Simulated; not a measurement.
**ZrO2: the effect of functional**

Crystal: ZrO2.

```xyz
3
Lattice="0.0000 2.5786 2.5786 2.5786 0.0000 2.5786 2.5786 2.5786 0.0000" Properties=species:S:1:pos:R:3 pbc="T T T"
Zr    0.0000    0.0000    0.0000
O     3.8678    3.8678    3.8678
O     1.2893    1.2893    1.2893
```

Measurements of this composition are mostly on another form, of space group No. 14.

The cell isn't the ideal one: volume scaled by 1.04.

Alike in all runs:

* Program: an electronic-structure code
* Task: single point
* Potentials or basis: all-electron LAPW, scalar-relativistic
* Cutoff: 282 eV (chosen from the basis error)
* Basis error allowed: 0.002 eV/atom
* k mesh: 9 × 9 × 9
* Occupations: fermi-dirac, width 0.05 eV
* Spin: no spin polarisation

```csv
functional,gap on the mesh (eV),pressure (GPa)
LDA,3.19,-17.7
PBEsol,3.23,-12.4
r2SCAN,?,?
```

Q: What does the run with functional r2SCAN give?

A: gap on the mesh 3.81 eV; pressure -9.5 GPa.

Caveats: an odd mesh through Γ misses points on the zone boundary, where band edges often lie.

Wall-clock times with 3 atoms in the input: LDA single point, 6.2 s; PBEsol single point, 6.3 s; r2SCAN single point, 8 s. They ran on 2 threads of Arm Neoverse V1. Each time covers all that its run computed. The hosts were shared, so the times are rough. The program was a development build.
